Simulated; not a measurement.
# InSb: one crystal by all-electron and frozen-core methods

Does the method matter for InSb? The same cell, functional and mesh are run with full-potential LAPW, PAW on the default files and datasets made for this crystal.

The COD entry's cell or inner coordinates are ideal or old and differ from later refinements, so a difference from it is no clean test against experiment.

Computed with an electronic-structure code (DFT PBE, scalar-relativistic, unless a step's input says otherwise).

**1. The structure to begin with**

The structure is orthorhombic, space group Pmm2 (No. 25). Conventional cell: a = 2.919 Å, b = 5.618 Å, c = 3.066 Å, α = 90.00°, β = 90.00°, γ = 90.00°. Around In (site symmetry mm2) lie 2 Sb at 2.91 Å and 4 In at 2.92 to 3.07 Å. Sb (site symmetry mm2) is surrounded by 2 In at 2.91 Å and 4 Sb at 2.92 to 3.07 Å.

Coordinates:

```cif
data_structure
_symmetry_space_group_name_H-M 'Pmm2'
_symmetry_Int_Tables_number 25
_cell_length_a 2.9190
_cell_length_b 5.6180
_cell_length_c 3.0660
_cell_angle_alpha 90.000
_cell_angle_beta 90.000
_cell_angle_gamma 90.000
_cell_volume 50.28
loop_
_atom_site_label
_atom_site_type_symbol
_atom_site_symmetry_multiplicity
_atom_site_Wyckoff_symbol
_atom_site_fract_x
_atom_site_fract_y
_atom_site_fract_z
_atom_site_occupancy
In1 In 1 a 0.00000 0.00000 0.00000 1
Sb1 Sb 1 b 0.00000 0.50000 0.75000 1
```

The file gives the conventional cell by its symmetry; the runs use the cell typed in the input.

The cell comes from a crystallographic database entry that wasn't checked; take it as a given geometry, which may be far from equilibrium.

Atoms are numbered in the order of the input: In1, Sb2.

**2. Full-potential LAPW**

input.yaml

```yaml
crystal:
  lattice:
    - [2.919, 0.0, 0.0]
    - [0.0, 5.618, 0.0]
    - [0.0, 0.0, 3.066]
  atoms:
    - { symbol: In, position: [0.0, 0.0, 0.0] }
    - { symbol: Sb, position: [0.0, 0.5, 0.75] }
kpoints:
  mp_grid: { grid: [12, 7, 12] }
  band_path:
    path:
      - [0.0, 0.0, 0.0]
      - [0.5, 0.0, 0.0]
      - [0.5, 0.5, 0.0]
      - [0.0, 0.5, 0.0]
      - [0.0, 0.0, 0.0]
      - [0.0, 0.0, 0.5]
      - [0.5, 0.0, 0.5]
      - [0.5, 0.5, 0.5]
      - [0.0, 0.5, 0.5]
    npoints: 8
scf:
  occupations: { method: fermi_dirac, width: 0.05 }
hamiltonian:
  xc: pbe
  pseudopotentials: { kind: all_electron, lapw: { basis_error: 0.001 } }
output:
  forces: true
  stress: true
  eigenvalues: true
  populations: true
  dos: { projected: true, de: 0.2, e_range: [-14, 8] }
```

Standard output:

```text
In: projections on atomic orbitals take those of the free atom 1s2 2s2 2p6 3s2 3p6 3d10 4s2 4p6 4d10 5s2 5p1, of charge +0.00 (hamiltonian.pseudopotentials.projection_atoms)
Sb: projections on atomic orbitals take those of the free atom 1s2 2s2 2p6 3s2 3p6 3d10 4s2 4p6 4d10 5s2 5p3, of charge +0.00 (hamiltonian.pseudopotentials.projection_atoms)
LAPW: plane waves up to 7.834 Å⁻¹, error target 1.0e-3 eV per atom; small_component_spin mean_spin; In in spheres of 1.459 Å, 21 of its electrons in bands, Dirac shells []; Sb in spheres of 1.452 Å, 23 of its electrons in bands, Dirac shells []
Engine: dft
Pseudopotentials: kind: all_electron
Pseudopotential: In, LAPW, valence charge 21, Koelling and Harmon's equation, gaussian nucleus
Pseudopotential: Sb, LAPW, valence charge 23, Koelling and Harmon's equation, gaussian nucleus
Functional definition: PBE
  parameter kappa = 0.804
  parameter beta = 0.06672455060314922
  exchange = pbe_x(kappa = kappa, mu = beta*pi^2/3)
  correlation = pbe_c(beta = beta)
Crystal: 2 atoms, lattice volume = 50.279 Å³
Basis set: ecut = 233.838636450506 eV, 407 PW (Γ), exchange–correlation at level 2
Bands: 27, of which v1, the nominal top of the filled ones, is band 22 counted from 1 (21 counted from 0)
Symmetry: 4 space group operations
Space group: Pmm2 (ITA 25), of the structure as read, at distance tolerance 3.7e-5 Å
k-points: 196 of 1008 (time reversal used)
Non-local potential: In, projectors of the file, none
Non-local potential: Sb, projectors of the file, none
Initial density: superposition of atomic densities (chi_scale 0.1, normalization cell, long waves kept (reshape's long-wave potential 0.04 eV rms))
Initial wavefunctions: plane waves of lowest kinetic energy (no species holds an atomic orbital)
Functional: x = pbe(κ = 0.804, μ = 0.2195149727645171), c = pbe(β = 0.06672455060314922)
iter 1 solved again at ethr=1.16e-4 eV; its pass at ethr=1.00e-1 eV (dr2=5.11e-2 eV) is discarded
SCF iter   1: F=—  HF=-336413.833727 eV  |F-HF|=—  |Δ(HF+E_count)|=         —  Δρ=1.09e-2  dr2=5.15e-2  ethr=1.16e-4  ⟨swp⟩=3.0  Hψ=36227  notcnv=0
preconditioner: auto → Kerker (q_TF=auto, 2.668 Å⁻¹)  [metal: Δε(μ)=0.004 eV  Ē_g=15.056 eV  σ=0.050 eV  W_gap=0.02  n_scr=16 (ndim 8)  ℏωp=22.2 eV  f_vac=0.000  D(μ)=0.84/eV (n_scr^D=2)]
SCF iter   2: F=—  HF=-336413.805358 eV  |F-HF|=—  |Δ(HF+E_count)|=   2.84e-2  Δρ=7.27e-3  dr2=3.36e-2  ethr=1.16e-4  ⟨swp⟩=2.0  Hψ=16011  notcnv=0
SCF iter   3: F=—  HF=-336413.804087 eV  |F-HF|=—  |Δ(HF+E_count)|=   1.27e-3  Δρ=4.56e-3  dr2=1.51e-2  ethr=7.63e-5  ⟨swp⟩=2.0  Hψ=15280  notcnv=0
SCF iter   4: F=—  HF=-336413.804392 eV  |F-HF|=—  |Δ(HF+E_count)|=   3.05e-4  Δρ=1.50e-3  dr2=2.99e-3  ethr=3.44e-5  ⟨swp⟩=2.0  Hψ=15528  notcnv=0
iter 5 solved again at ethr=3.53e-7 eV; its pass at ethr=6.80e-6 eV (dr2=1.55e-4 eV) is discarded
SCF iter   5: F=—  HF=-336413.804197 eV  |F-HF|=—  |Δ(HF+E_count)|=   1.95e-4  Δρ=4.75e-4  dr2=1.55e-4  ethr=3.53e-7  ⟨swp⟩=2.0  Hψ=26197  notcnv=0
SCF iter   6: F=—  HF=-336413.804026 eV  |F-HF|=—  |Δ(HF+E_count)|=   1.71e-4  Δρ=2.94e-4  dr2=5.31e-5  ethr=3.53e-7  ⟨swp⟩=2.0  Hψ=15262  notcnv=0
SCF iter   7: F=—  HF=-336413.804045 eV  |F-HF|=—  |Δ(HF+E_count)|=   1.90e-5  Δρ=1.04e-4  dr2=7.16e-6  ethr=1.21e-7  ⟨swp⟩=3.0  Hψ=15598  notcnv=0
SCF iter   8: F=—  HF=-336413.804048 eV  |F-HF|=—  |Δ(HF+E_count)|=   3.01e-6  Δρ=2.19e-5  dr2=3.45e-7  ethr=1.63e-8  ⟨swp⟩=3.0  Hψ=15991  notcnv=0
SCF iter   9: F=-336413.804048 eV  HF=-336413.804048 eV  |F-HF|=7.63e-8  |Δ(HF+E_count)|=   4.84e-8  Δρ=7.76e-6  dr2=6.65e-8  ethr=7.85e-10  ⟨swp⟩=2.0  Hψ=15268  notcnv=0
SCF 1 converged in 9 iterations: F = -336413.804048 eV  dr2 = 6.65e-8
NSCF: frozen V_eff on 65 k-points
SCF converged after 9 iterations
Free energy (F): -336413.804048 eV
Harris-Foulkes:  -336413.804048 eV  (|F-HF|=7.63e-8)
Internal energy: -336413.796721 eV  (E = F + TS)
E sigma→0 (E₀):  -336413.800384 eV
Entropy (-TS):   -0.007327 eV (-3.663 meV/atom)
Fermi energy:    14.994011 eV
--- Per-component energies (eV) ---
  E_band       = -1366.541483
  E_kinetic    = 353866.702635
  E_xc         = -8998.579094
  E_electrostatic = -681281.920262  (all electrons and nuclei)
  E_smearing   = -0.007327  (= −TS)
  E_closure    = 0.000000  (closes the sum)
  E_atoms      = -336407.490643  (free atoms, spherical and without spin; not in F)
  Σ components = -336413.804048   (vs F -336413.804048, Δ=0.00e0)
  Basis errors (estimates in eV, not in F): energy 3.3e-4 per atom: plane waves 3.0e-4 (1.6e-4 summed), levels above the bands 4.1e-49, relativity 6.0e-8, radial functions 2.2e-5, core shells 3.8e-8; eigenvalues (radial functions only) 1.0e-6; not estimated: angular momenta, meshes, grids; target (lapw.basis_error) 1.0e-3; muffin-tin radii In 1.459 Å, Sb 1.452 Å
--- Forces (eV/Å), atoms counted from 1 ---
  atom   1  In     0.00000000     0.00000000     0.21575505
  atom   2  Sb     0.00000000     0.00000000    -0.21575814
  max |Σ_I F_I| component: 3.09e-6 eV/Å
--- Stress (GPa, compression-positive) ---
       11.025042       0.000000       0.000000
        0.000000      13.002837       0.000000
        0.000000       0.000000       5.561734
  P = ⅓ Tr σ = 9.8632 GPa (98.632 kbar)
--- Band table (eV; the first three rows and the last of 196) ---
  k-point 0: bands = ["-129.4204", "-100.5141", "-82.4091", "-82.3964", "-82.3680", "-58.9991", "-58.9990", "-58.9679", "-14.4273", "-14.2722", "-14.1809", "-14.1609", "-14.1529", "-0.1433", "0.0607", "0.5056", "0.5980", "0.7031", "2.4617", "8.2348", "9.6290", "18.6394", "19.9609", "21.3855", "22.1409", "23.9591", "25.5647"]
  k-point 1: bands = ["-129.4203", "-100.5140", "-82.4093", "-82.3964", "-82.3680", "-59.0000", "-58.9990", "-58.9678", "-14.4205", "-14.2666", "-14.1849", "-14.1641", "-14.1526", "-0.1274", "0.0851", "0.4863", "0.5993", "0.6911", "2.5692", "8.3379", "9.7491", "17.2418", "20.0732", "21.8494", "22.0724", "23.9407", "24.9667"]
  k-point 2: bands = ["-129.4203", "-100.5139", "-82.4099", "-82.3964", "-82.3680", "-59.0025", "-58.9988", "-58.9676", "-14.4041", "-14.2491", "-14.1958", "-14.1731", "-14.1517", "-0.0925", "0.1594", "0.4344", "0.6029", "0.6585", "2.8905", "8.6483", "10.1002", "15.0824", "20.3053", "20.4000", "21.3837", "23.9598", "24.4494"]
  k-point 195: bands = ["-129.4198", "-100.5119", "-82.4121", "-82.4039", "-82.3673", "-59.0105", "-58.9961", "-58.9933", "-14.3119", "-14.2414", "-14.2300", "-14.1496", "-14.0592", "0.1138", "0.2699", "0.2952", "0.5109", "0.9434", "8.9601", "11.5350", "11.9367", "13.2226", "14.9223", "15.1560", "17.5873", "19.1904", "20.5818"]
--- Löwdin populations: 2 sites ---
  site symbol       q [e]
     0     In     49.1185
     1     Sb     50.8285
  spilling = 0.000530 (of n_electrons = 100.000000)
```

Wall time 1.7 min (1 thread, shared host).

Read from it: pressure 9.86 GPa; no gap; largest force 0.216 eV/Å.

At the corners of the path (eV, zero at the Fermi level):

```csv
point,band 19,band 20,band 21,band 22,band 23,band 24,band 25
Γ,-12.53,-6.76,-5.37,3.65,4.97,6.39,7.15
X,-9.11,-5.91,-2.63,-2.45,-1.54,2.93,6.39
S,-9.03,-5.47,-5.09,-2.84,3.23,4.26,6.36
Y,-12.29,-8.98,-0.11,0.80,3.64,5.32,7.33
Γ,-12.53,-6.76,-5.37,3.65,4.97,6.39,7.15
Z,-9.74,-6.21,-2.87,-2.64,-1.71,1.62,7.33
U,-6.17,-3.67,-3.35,0.02,0.22,1.42,1.78
R,-6.03,-3.45,-3.04,-1.83,-0.09,0.10,2.58
T,-9.56,-5.63,-5.48,-3.42,2.54,3.84,6.81
```

States per cell, counted by energy window (eV from the Fermi level, on a grid of 0.20 eV):

```csv
from,to,total,Sb 5p,In 5p,In 5s,Sb 5s
-10,-9,0.53,0.07,0.06,0.02,0.36
-9,-8,0.41,0.08,0.04,0.06,0.22
-8,-7,0.41,0.09,0.07,0.12,0.13
-7,-6,0.45,0.08,0.10,0.17,0.09
-6,-5,0.65,0.25,0.14,0.21,0.04
-5,-4,0.74,0.39,0.15,0.15,0.04
-4,-3,0.94,0.57,0.18,0.13,0.05
-3,-2,0.93,0.52,0.24,0.10,0.06
-2,-1,1.02,0.50,0.36,0.09,0.06
-1,0,0.94,0.44,0.34,0.08,0.05
0,1,0.86,0.40,0.30,0.08,0.05
1,2,0.93,0.36,0.36,0.11,0.06
2,3,0.92,0.35,0.34,0.09,0.05
3,4,1.13,0.39,0.34,0.10,0.05
4,5,1.31,0.37,0.41,0.10,0.04
```

**3. PAW on the default files**

Changes to input.yaml since step 2:

```diff
@@ -26,3 +26,3 @@
   xc: pbe
-  pseudopotentials: { kind: all_electron, lapw: { basis_error: 0.001 } }
+  pseudopotentials: { kind: paw }
 output:
@@ -31,3 +31,5 @@
   eigenvalues: true
+  efg: { contact_densities: true }
   populations: true
+  bader: true
   dos: { projected: true, de: 0.2, e_range: [-14, 8] }
```

Standard output:

```text
In, Sb: output.efg is read without spin–orbit coupling, which moves field gradients at and beside such atoms by some per cent and up to a factor of two; PAW files take it under magnetization.noncollinear and magnetization.spin_orbit
Engine: dft
Pseudopotentials: kind: paw
Pseudopotential: In, paw, valence charge 13, recommended cutoff 420 eV (normal)
Pseudopotential: Sb, paw, valence charge 15, recommended cutoff 420 eV (normal)
Functional definition: PBE
  parameter kappa = 0.804
  parameter beta = 0.06672455060314922
  exchange = pbe_x(kappa = kappa, mu = beta*pi^2/3)
  correlation = pbe_c(beta = beta)
Crystal: 2 atoms, lattice volume = 50.279 Å³
Basis set: ecut = 420 eV, 977 PW (Γ), exchange–correlation on 40×80×48 points (8 copies of the dense FFT grid, shifted against one another)
Bands: 18, of which v1, the nominal top of the filled ones, is band 14 counted from 1 (13 counted from 0)
Symmetry: 4 space group operations
Space group: Pmm2 (ITA 25), of the structure as read, at distance tolerance 3.7e-5 Å
k-points: 196 of 1008 (time reversal used)
Non-local potential: In, projectors of the file, l = 0: 2, l = 1: 2, l = 2: 2, l = 3: 2
Non-local potential: Sb, projectors of the file, l = 0: 2, l = 1: 2, l = 2: 2, l = 3: 2
PAW form: soft (Blöchl's): semilocal exchange-correlation on the pseudo side does not see the compensation charge
PAW one-centre angular grid: In, 590 points (default); XC on 64 Gauss nodes
PAW one-centre angular grid: Sb, 590 points (default); XC on 64 Gauss nodes
Initial density: superposition of atomic densities (neutral atoms: chi_scale 0, normalization atom), corrected by the library's trained network
Initial wavefunctions: pseudopotential atomic-orbital guess
Functional: x = pbe(κ = 0.804, μ = 0.2195149727645171), c = pbe(β = 0.06672455060314922)
SCF iter   1: F=—  HF=-12081.976481 eV  |F-HF|=—  |Δ(HF+E_count)|=         —  Δρ=1.15e-3  dr2=9.03e-4  ethr=1.77e-3  ⟨swp⟩=5.9  Hψ=17970  notcnv=0
preconditioner: auto → Kerker (q_TF=auto, 2.475 Å⁻¹)  [metal: Δε(μ)=0.041 eV  Ē_g=14.440 eV  σ=0.050 eV  W_gap=0.20  n_scr=16 (ndim 8)  ℏωp=22.2 eV  f_vac=0.000  D(μ)=0.86/eV (n_scr^D=2)]
SCF iter   2: F=—  HF=-12081.974860 eV  |F-HF|=—  |Δ(HF+E_count)|=   1.62e-3  Δρ=9.07e-4  dr2=5.46e-4  ethr=3.23e-6  ⟨swp⟩=2.0  Hψ=7523  notcnv=0
SCF iter   3: F=—  HF=-12081.974799 eV  |F-HF|=—  |Δ(HF+E_count)|=   6.05e-5  Δρ=3.45e-4  dr2=1.05e-4  ethr=1.95e-6  ⟨swp⟩=2.8  Hψ=6718  notcnv=0
SCF iter   4: F=—  HF=-12081.974796 eV  |F-HF|=—  |Δ(HF+E_count)|=   3.28e-6  Δρ=2.65e-4  dr2=2.02e-5  ethr=3.76e-7  ⟨swp⟩=2.2  Hψ=4755  notcnv=0
SCF iter   5: F=—  HF=-12081.974783 eV  |F-HF|=—  |Δ(HF+E_count)|=   1.32e-5  Δρ=1.07e-4  dr2=3.54e-6  ethr=7.23e-8  ⟨swp⟩=2.0  Hψ=5670  notcnv=0
SCF iter   6: F=-12081.974782 eV  HF=-12081.974782 eV  |F-HF|=3.90e-8  |Δ(HF+E_count)|=   1.48e-6  Δρ=1.20e-5  dr2=7.10e-8  ethr=3.57e-10  ⟨swp⟩=4.3  Hψ=16128  notcnv=0
SCF 1 converged in 6 iterations: F = -12081.974782 eV  dr2 = 7.10e-8
NSCF: frozen V_eff on 65 k-points
SCF converged after 6 iterations
Free energy (F): -12081.974782 eV
Harris-Foulkes:  -12081.974782 eV  (|F-HF|=3.90e-8)
Internal energy: -12081.967451 eV  (E = F + TS)
E sigma→0 (E₀):  -12081.971116 eV
Entropy (-TS):   -0.007331 eV (-3.665 meV/atom)
Fermi energy:    11.699313 eV
--- Per-component energies (eV) ---
  E_band       = -150.506240
  E_kinetic    = 452.335978
  E_local      = -2526.438840  (includes V_loc(G=0)·N_el)
  E_nonlocal   = 728.867199
  E_hartree    = 1094.142542
  E_xc         = -355.905537
  E_vxc        = -198.354028  (∫ρ·V_xc dr)
  E_paw        = -8728.617787  (= ΣΔE_a)
  E_vpaw       = -795.194533  (= ΣTr[D̂ρ^β])
  E_aug_tail   = 0.000024  (compensation charges beyond the density's cutoff)
  E_ewald      = -2746.351028
  E_smearing   = -0.007331  (= −TS)
  E_closure    = 0.000000  (closes the sum)
  Σ components = -12081.974782   (vs F -12081.974782, Δ=0.00e0)
--- Forces (eV/Å), atoms counted from 1 ---
  atom   1  In     0.00000000     0.00000000     0.21550926
  atom   2  Sb     0.00000000     0.00000000    -0.21551718
  max |Σ_I F_I| component: 7.92e-6 eV/Å
--- Stress (GPa, compression-positive) ---
       11.017832       0.000000       0.000000
        0.000000      12.987425       0.000000
        0.000000       0.000000       5.551080
  P = ⅓ Tr σ = 9.8521 GPa (98.521 kbar)
--- PAW observables at the nuclei: V_zz in 10²¹ V/m², potentials from the cell's mean, atoms counted from 1 ---
  atom   1  In V_zz =    -5.423689   η = 0.9647   by run symmetry: allowed
            electrostatic potential = -7941.839399 V   contact ρ = 1133058.679987 e/Å³
  atom   2  Sb V_zz =   -12.493108   η = 0.6394   by run symmetry: allowed
            electrostatic potential = -8412.245611 V   contact ρ = 1350115.534722 e/Å³
--- Band table (eV; the first three rows and the last of 196) ---
  k-point 0: bands = ["-17.7159", "-17.5564", "-17.4664", "-17.4497", "-17.4375", "-3.4361", "-3.2341", "-2.7892", "-2.6944", "-2.5898", "-0.8341", "4.9403", "6.3351", "15.3462", "16.6688", "18.0881", "18.8487", "20.6550"]
  k-point 1: bands = ["-17.7090", "-17.5508", "-17.4704", "-17.4530", "-17.4372", "-3.4201", "-3.2098", "-2.8084", "-2.6931", "-2.6018", "-0.7265", "5.0434", "6.4552", "13.9474", "16.7811", "18.5549", "18.7801", "20.6361"]
  k-point 2: bands = ["-17.6923", "-17.5336", "-17.4814", "-17.4619", "-17.4364", "-3.3851", "-3.1355", "-2.8603", "-2.6894", "-2.6345", "-0.4050", "5.3538", "6.8063", "11.7876", "17.0104", "17.1080", "18.0901", "20.6653"]
  k-point 195: bands = ["-17.6008", "-17.5261", "-17.5155", "-17.4339", "-17.3473", "-3.1795", "-3.0227", "-2.9996", "-2.7832", "-2.3493", "5.6652", "8.2410", "8.6422", "9.9287", "11.6278", "11.8608", "14.2919", "15.8961"]
--- Löwdin populations: 2 sites ---
  site symbol       q [e]
     0     In     13.1069
     1     Sb     14.8320
  spilling = 0.002184 (of n_electrons = 28.000000)
--- Bader charges: 2 sites ---
  site symbol  charge [e]  shift [e]
     0     In      0.1184     0.0000
     1     Sb     -0.1184     0.0000
  estimated error of the sums over rays = 1.8e-4 e
```

Wall time 34 s (1 thread, shared host).

This run gives: pressure 9.85 GPa; no gap; largest force 0.216 eV/Å; Vzz In1 -5.42 (η = 0.96), Sb2 -12.49 (η = 0.64) (10²¹ V/m²).

```csv
atom,Bader charge (e),basin volume (Å³)
In1,+0.12,23.70
Sb2,-0.12,26.57
```

**4. Datasets made for this crystal**

Changes to input.yaml since step 3:

```diff
@@ -26,3 +26,3 @@
   xc: pbe
-  pseudopotentials: { kind: paw }
+  pseudopotentials: { kind: all_electron, datasets: crystal }
 output:
@@ -32,4 +32 @@
   efg: { contact_densities: true }
-  populations: true
-  bader: true
-  dos: { projected: true, de: 0.2, e_range: [-14, 8] }
```

Standard output (excerpt; [...] marks lines left out):

```text
[...]
In, Sb: output.efg is read without spin–orbit coupling, which moves field gradients at and beside such atoms by some per cent and up to a factor of two; PAW files take it under magnetization.noncollinear and magnetization.spin_orbit
[...]
Pseudopotentials: kind: all_electron
Pseudopotential: In, paw, valence charge 13, recommended cutoff 240 eV (normal), Koelling and Harmon's equation, gaussian nucleus
Pseudopotential: Sb, paw, valence charge 15, recommended cutoff 240 eV (normal), Koelling and Harmon's equation, gaussian nucleus
Functional definition: PBE
[...]
Crystal: 2 atoms, lattice volume = 50.279 Å³
Basis set: ecut = 240 eV, 423 PW (Γ), exchange–correlation on 30×60×32 points (8 copies of the dense FFT grid, shifted against one another)
Bands: 13, of which v1, the nominal top of the filled ones, is band 9 counted from 1 (8 counted from 0)
Symmetry: 4 space group operations
[...]
  atom   1  In     0.00000000     0.00000000     0.21579114
  atom   2  Sb     0.00000000     0.00000000    -0.21579637
[...]
--- Stress (GPa, compression-positive) ---
       11.023470       0.000000       0.000000
        0.000000      13.002079       0.000000
        0.000000       0.000000       5.559529
  P = ⅓ Tr σ = 9.8617 GPa (98.617 kbar)
  It holds what live shells' own plane waves past their cutoff add
--- PAW observables at the nuclei: V_zz in 10²¹ V/m², potentials from the cell's mean, atoms counted from 1 ---
  atom   1  In V_zz =    -5.438147   η = 0.9656   by run symmetry: allowed
            electrostatic potential = -7941.774462 V   contact ρ = 1132999.763355 e/Å³
  atom   2  Sb V_zz =   -12.496590   η = 0.6492   by run symmetry: allowed
            electrostatic potential = -8412.172148 V   contact ρ = 1350000.557313 e/Å³
--- Band table (eV; the first three rows and the last of 196) ---
  k-point 0: bands = ["-0.1435", "0.0607", "0.5056", "0.5976", "0.7029", "2.4618", "8.2348", "9.6290", "18.6397", "19.9611", "21.3856", "22.1408"]
[...]
```

Run time: 42 s. Hardware: 1 thread, shared host.

Read from it: pressure 9.86 GPa; no gap; largest force 0.216 eV/Å; Vzz In1 -5.44 (η = 0.97), Sb2 -12.50 (η = 0.65) (10²¹ V/m²).

```csv
atom,contact density (e/Å³)
In1,1133000
Sb2,1350001
```

**5. Comparison**

| method | pressure (GPa) | largest force (eV/Å) | Vzz In1 (10²¹ V/m²) | Vzz Sb2 (10²¹ V/m²) | SCF cycles, all passes |
| --- | --- | --- | --- | --- | --- |
| LAPW | 9.86 | 0.216 | – | – | 9 |
| PAW | 9.85 | 0.216 | -5.42 | -12.49 | 6 |
| crystal datasets | 9.86 | 0.216 | -5.44 | -12.50 | 9 |

**6. Outcome**

| quantity | value |
| --- | --- |
| pressure | LAPW 9.86, PAW 9.85, crystal datasets 9.86 GPa |
| gap (LAPW) | none |
| largest force | LAPW 0.216, PAW 0.216, crystal datasets 0.216 eV/Å |
| Bader charges (PAW) | In1 +0.12, Sb2 -0.12 e |

In words: At this geometry the cell is under compression of 9.9 GPa, so it would expand if let go. Bands cross the Fermi level: the crystal is a metal at this level. Within 0.3 eV of the Fermi level the largest projected share is Sb 5p (44 %). The projection holds only the free atom's occupied shells (In 5s, In 5p, Sb 5s, Sb 5p in this range). The field gradient at Sb2, the largest by crystal datasets, is -12.49 by PAW and -12.50 by crystal datasets (10²¹ V/m²), within 5 %. Spin–orbit coupling is left out, which moves gradients at and beside heavy atoms by some per cent and at worst by a factor of two. PAW lies -0.01 GPa from LAPW in pressure. The forces differ by at most 1 meV/Å in a component, on a largest force of 0.216 eV/Å. LAPW took about 3 times as long as PAW (1.7 min against 34 s, on a shared host and with the outputs that each input asks for). Spin-orbit coupling is left out, though the cell holds Sb; in elements this heavy it can shift bands and gaps by tenths of an eV.
